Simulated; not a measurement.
# CuI: one input, then a changed one

Structure from Materials Project entry mp-569346 (possibly hypothetical). The listed cell was then made from it by scaling, straining or moving an atom.

First run: DFT, PBE, PAW with the program's default frozen-core files, scalar-relativistic.

Command: `dft run input.yaml --threads 1 --pin off --max-ram 3072MiB --backend cpu --events-out ev --progress --plain --runs-dir out` The run took 2.5 min on 1 thread of Intel(R) Xeon(R) Processor @ 2.50GHz (Skylake/Cascade Lake), on a shared host, peak memory 0.49 GiB.

```yaml
crystal:
  lattice:
    - [4.3539716232, 0.0, 0.0]
    - [-2.1769858116, 3.7706500331, 0.0]
    - [0.0, 0.0, 7.169952554]
  atoms:
    - { symbol: Cu, position: [0.6666666667, 0.3333333333, 0.87267872] }
    - { symbol: Cu, position: [0.3333333333, 0.6666666667, 0.37267872] }
    - { symbol: I, position: [0.6666666667, 0.3333333333, 0.50232128] }
    - { symbol: I, position: [0.3333333333, 0.6666666667, 0.00232128] }
kpoints:
  mp_grid: { grid: [7, 7, 4] }
scf:
  occupations: { method: fermi_dirac, width: 0.02 }
hamiltonian:
  xc: pbe
  pseudopotentials: { kind: paw }
output:
  forces: true
  stress: true
  efg: { contact_densities: true }
  write_density: true
  write_potential: true
  elf: true
  volumetric_format: npy
relax:
  f_tol: 0.005
  max_steps: 80
  cell: {}
```

Result: converged; relaxed volume 28.085 Å³/atom; 33 SCF iterations in all.

Spin–orbit coupling is left out, though it moves levels of the heavy atoms by tenths of an eV or more.

The input is then changed:

```diff
@@ -10,5 +10,5 @@
     - { symbol: I, position: [0.3333333333, 0.6666666667, 0.00232128] }
 kpoints:
-  mp_grid: { grid: [7, 7, 4] }
+  mp_grid: { grid: [7, 7, 4], shift: [0.5, 0.5, 0.5] }
 scf:
   occupations: { method: fermi_dirac, width: 0.02 }
@@ -20,8 +20,4 @@
   stress: true
   efg: { contact_densities: true }
-  write_density: true
-  write_potential: true
-  elf: true
-  volumetric_format: npy
 relax:
   f_tol: 0.005
```

Q: Predict the outcome of the changed run.

A: It converged; energy at zero smearing -0.3 meV/atom from the first run; relaxed volume 28.082 Å³/atom; 33 SCF iterations in all.
